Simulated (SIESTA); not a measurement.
NbB2:

```
Nb B
1.0
     3.08600    0.00000    0.00000
    -1.54300    2.67255    0.00000
     0.00000    0.00000    3.30600
Nb B
1 2
Direct
  0.00000 0.00000 0.00000
  0.66667 0.33333 0.50000
  0.33333 0.66667 0.50000
```

```yaml
Program: SIESTA 5.4.2
Task: single point
Functional: PBE
Potentials_or_basis: PseudoDojo 0.4 standard (PBE files)
Basis: DZP (energy shift 0.002 Ry; radii capped at 9.5 bohr)
Grid_cutoff: 800 Ry
Energy_shift: 0.002 Ry
k_mesh: 10 × 10 × 8
Occupations: fermi-dirac, width 0.05 eV
Spin: no spin polarisation
```

On this cell: pressure 8.8 GPa; largest force under 0.003 eV/Å; band gap on the k mesh none (metal or under the smearing width).

The same run follows on a disturbed copy (atoms moved at random, drawn with an rms of 0.05 Å):

```
Nb B
1.0
     3.08600    0.00000    0.00000
    -1.54300    2.67255    0.00000
     0.00000    0.00000    3.30600
Nb B
1 2
Direct
  0.99811 0.99417 0.01043
  0.66036 0.33009 0.49481
  0.34040 0.65553 0.51806
```

Q: What changes?

A: The energy (extrapolated to zero smearing) moves by +14.3 meV/atom; pressure 9.1 GPa; largest force 0.976 eV/Å; band gap on the k mesh none (metal or under the smearing width).

Forces on the atoms (eV/Å):
```
Nb   0.111 -0.043 -0.225
B    0.728 -0.322  0.565
B   -0.838  0.365 -0.340
```

Stress tensor (GPa, compression positive):
```
10.61 -0.37  0.08
-0.37 10.15 -0.03
 0.08 -0.03  6.67
```

Caveats: semicore shells carry a single zeta, which can move pressures by several GPa and volumes by a few percent; the basis of atomic orbitals isn't converged, which shifts pressures, moduli and gaps.

Run times: of two timed runs behind this (PBE single point; inputs of 3 atoms), the shorter needed 4.4 min of wall time and the longer 4.7 min, on one thread of Arm Neoverse V1. Launch command of the longer: `siesta NbB2.fdf > NbB2.out 2>&1`. The hosts were shared with other jobs.
